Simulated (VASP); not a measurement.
Crystal: PbAu2.

```
Pb Au
1.0
     0.00000    3.96350    3.96350
     3.96350    0.00000    3.96350
     3.96350    3.96350    0.00000
Pb Au
2 4
Direct
  0.75000 0.75000 0.75000
  0.50000 0.50000 0.50000
  0.12500 0.62500 0.12500
  0.12500 0.12500 0.62500
  0.62500 0.12500 0.12500
  0.12500 0.12500 0.12500
```

| Property | Result |
| --- | --- |
| Program | VASP 6.6.1 |
| Task | relaxation of cell and atoms |
| Functional | BEEF-vdW |
| Potentials or basis | VASP PAW PBE potentials, release 64 (Pb_d, Au) |
| Cutoff | 600 eV |
| k mesh | 6 × 6 × 6 |
| Occupations | fermi-dirac, width 0.05 eV |
| Spin | no spin polarisation |

At the start: pressure 10.4 GPa; volume 20.75 Å³/atom.

Question: Where does the relaxation end?

Answer: Over 3 steps the energy falls by 67.6 meV/atom and the volume is 23.10 Å³/atom (+11.3 %); space group Fd-3m (No. 227, to 0.05 Å).

Step by step:
```
step  energy change (eV)  largest force (eV/Å)  pressure (GPa)  volume (Å³)
   1              0.0000                0.0000           10.44       124.53
   2             -0.2074                0.0000           -4.81       150.53
   3             -0.4055                0.0000           -0.04       138.57
```

Final structure:
```
Pb Au
1.0
     0.00000    4.10721    4.10721
     4.10721    0.00000    4.10721
     4.10721    4.10721    0.00000
Pb Au
2 4
Direct
  0.75000 0.75000 0.75000
  0.50000 0.50000 0.50000
  0.12500 0.62500 0.12500
  0.12500 0.12500 0.62500
  0.62500 0.12500 0.12500
  0.12500 0.12500 0.12500
```

Caveat: the PAW data sets were made with another functional, which shifts forces and pressure a little; the volume moved by +11 % from the deposited cell, more than functionals usually miss.

Run time: the BEEF-vdW cell relaxation behind this (6 atoms in its input) took 15 min of wall time on one MPI rank of Intel Xeon Platinum 8488C (Sapphire Rapids). The command was `mpirun -np 1 vasp_std > vasp.out`. The host was shared, so the time is rough.
